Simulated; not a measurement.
¹⁷O NMR of the central transition in VO₂F

Cell: a computed structure from the Materials Project (it need not be an observed phase), atoms as given.

Space group P2_12_12_1 (No. 19); a = 5.0634, b = 5.1134, c = 8.4254 Å.

| site | Wyckoff | site symmetry | x | y | z |
| --- | --- | --- | --- | --- | --- |
| V | 4a | 1 | 0.1305 | 0.6222 | 0.1310 |
| O5 | 4a | 1 | 0.0798 | 0.8969 | 0.2550 |
| O6 | 4a | 1 | 0.9568 | 0.6602 | 0.9652 |
| F | 4a | 1 | 0.1205 | 0.6254 | 0.6150 |

One atom of each set is listed.

Method: Kohn–Sham DFT, r2SCAN, plane waves and PAW (field gradients read without the response of the frozen cores, which leaves them typically 4 to 6 % off), scalar-relativistic, 500 eV cutoff, Γ-centred 5×5×3 k-points, Fermi–Dirac smearing 0.02 eV.

¹⁷O has I = 5/2 and Q = -25.58 mb (Pyykkö 2018); at 23.5 T its Larmor frequency is ν₀ = 135.7 MHz. Only the quadrupole interaction is simulated: positions count from each site's isotropic chemical shift, and J coupling is left out, as are shift anisotropy and dipolar coupling, which fast spinning averages.

Simulated pattern of one O site (fast magic-angle spinning, Gaussian broadening 0.02 kHz):

| offset (kHz) | height |
| --- | --- |
| -0.4978 | 0 |
| -0.4750 | 4 |
| -0.4523 | 14 |
| -0.4295 | 18 |
| -0.4067 | 19 |
| -0.3840 | 20 |
| -0.3612 | 21 |
| -0.3384 | 23 |
| -0.3156 | 25 |
| -0.2929 | 29 |
| -0.2701 | 48 |
| -0.2473 | 89 |
| -0.2246 | 100 |
| -0.2018 | 74 |
| -0.1790 | 55 |
| -0.1563 | 46 |
| -0.1335 | 40 |
| -0.1107 | 36 |
| -0.0880 | 33 |
| -0.0652 | 31 |
| -0.0424 | 29 |
| -0.0197 | 26 |
| 0.0031 | 10 |
| 0.0259 | 0 |

Q: Which |C_Q| and η does the pattern imply?

A: The pattern spans 0.474 kHz before broadening and its centre of gravity is at -0.213 kHz, which fixes P_Q; the places of the horns and steps fix η. That gives P_Q = 2.20 MHz, |C_Q| = 1.94 MHz and η = 0.92, the values that the calculation gives site O6 (2 V at 1.66–2.15 Å, angle 142°). The other sites have |C_Q| = 3.12 MHz. The sign of C_Q can't be read from the pattern.

At this cell the r2SCAN pressure is -9 GPa, so with r2SCAN the cell would shrink if it were relaxed. The entry's cell may itself be off. The largest force is 1.6 eV/Å, so the atoms aren't at the calculated equilibrium and relaxing them would move these values.

Time and hardware: the run behind this (16 atoms in its input) took 40 s on one thread of AMD EPYC 9R14 (Zen 4), with a peak memory of 0.95 GiB. Command: `dft run input.yaml --threads 1 --pin off --max-ram 3072MiB --backend cpu --events-out ev --progress --plain --runs-dir out`. The host was shared, and the program was a development build.
